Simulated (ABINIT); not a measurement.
A calculation with ABINIT 10.8.3 (patched build) of BaSi2 (native input, structure from a POSCAR):

Contents of run.abi:

```
# Pseudopotentials
pp_dirpath "./"
pseudos "Ba.GGA_PBE-JTH.xml, Si.GGA_PBE-JTH.xml"

# Structure
structure "poscar:POSCAR"
natom 3

# Plane-wave basis
ecut 408.170794 eV
pawecutdg 30.0

# k points
kptopt 1
ngkpt 8 8 5
nshiftk 1
shiftk 0.0 0.0 0.0

# Exchange and correlation
ixc 11

# Bands and occupations
nband 13
occopt 3
tsmear 0.00183747

# SCF cycle
nstep 100
tolvrs 1.0e-9

# Output
iomode 3
prtwf 0
prtden 0
prteig 0
prtebands 0
```

File POSCAR:

```
BaSi2
1.0
    4.0620253061      0.0000000000      0.0000000000
   -2.0310126531      3.5178171059      0.0000000000
    0.0000000000      0.0000000000      5.4091081100
Ba Si
1 2
Direct
    0.0000000000      0.0000000000      0.0000000000  Ba
    0.3333333333      0.6666666667      0.4357641500  Si
    0.6666666667      0.3333333333      0.5642358500  Si
```

Potentials or basis: JTH PAW PBE v2.0.

The run is started by

```bash
$ abinit run.abi > log 2>&1
```

The cell is a database's computed one.

Question: Write the same calculation in another form: ASE script, structure from a P1 CIF.

Answer: As run:

Contents of run.py:

```python
import json, os
import numpy as np
from ase.units import GPa
from ase.calculators.abinit import Abinit, AbinitProfile
from ase.io import read

atoms = read('BaSi2.cif')

profile = AbinitProfile(command='abinit', pp_paths=[os.path.abspath('pseudos')])
params = dict(
    pps='pawxml', xc='PBE',
    ecut=408.1708,
    pawecutdg=816.3416,
    kptopt=1,
    ngkpt=[8, 8, 5],
    nshiftk=1,
    shiftk=[0.0, 0.0, 0.0],
    ixc=11,
    nband=13,
    occopt=3,
    tsmear=0.05,
    nstep=100,
    tolvrs=1e-09,
    prtwf=0,
    prtden=0,
)

atoms.calc = Abinit(profile=profile, directory='run', **params)
energy = atoms.get_potential_energy()
forces = atoms.get_forces()
stress = atoms.get_stress()
print(f'energy {energy:.6f} eV')
print('forces (eV/A)')
print(np.round(forces, 5))
print('stress (GPa, Voigt, tension positive)', np.round(stress / GPa, 4))
json.dump(dict(energy=energy, forces=forces.tolist(), stress=stress.tolist(), cell=atoms.cell.tolist(), frac=atoms.get_scaled_positions(wrap=False).tolist()), open('results.json', 'w'))
```

BaSi2.cif

```cif
data_BaSi2
_cell_length_a 4.06202531
_cell_length_b 4.06202531
_cell_length_c 5.40910811
_cell_angle_alpha 90.00000000
_cell_angle_beta 90.00000000
_cell_angle_gamma 120.00000000
_space_group_name_H-M_alt 'P1'
_space_group_name_Hall 'P 1'
_space_group_IT_number 1
loop_
_space_group_symop_operation_xyz
'x,y,z'
loop_
_atom_site_label
_atom_site_type_symbol
_atom_site_symmetry_multiplicity
_atom_site_Wyckoff_symbol
_atom_site_fract_x
_atom_site_fract_y
_atom_site_fract_z
_atom_site_occupancy
Ba1 Ba 1 a 0.0000000000 0.0000000000 0.0000000000 1
Si1 Si 1 a 0.3333333333 0.6666666667 0.4357641500 1
Si2 Si 1 a 0.6666666667 0.3333333333 0.5642358500 1
```

Potentials or basis: JTH PAW PBE v2.0.

Launch:

```bash
$ python run.py
```

Both were run:

|  | native input, structure from a POSCAR | ASE script, structure from a P1 CIF |
| --- | --- | --- |
| Pressure | 0.0 GPa | 0.0 GPa |
| Largest force | 0.050 eV/Å | 0.050 eV/Å |
| Band gap on the k mesh | none (metal or under the smearing width) | none (metal or under the smearing width) |
| Valence electrons inside the program's atomic spheres | Ba 6.51; Si 1.48 | Ba 6.51; Si 1.48 |

Keys that steer only the numerical path or the files written may differ.

Caveat: this set's barium file shifts pressures by 1.5 GPa and gaps by 0.1 eV against other sets.

Time and hardware: of two timed runs behind this (PBE single point; inputs of 3 atoms), the shorter took 21 s of wall time and the longer 22 s, on one thread of Arm Neoverse V2. The hosts were shared with other jobs, which can slow a run.
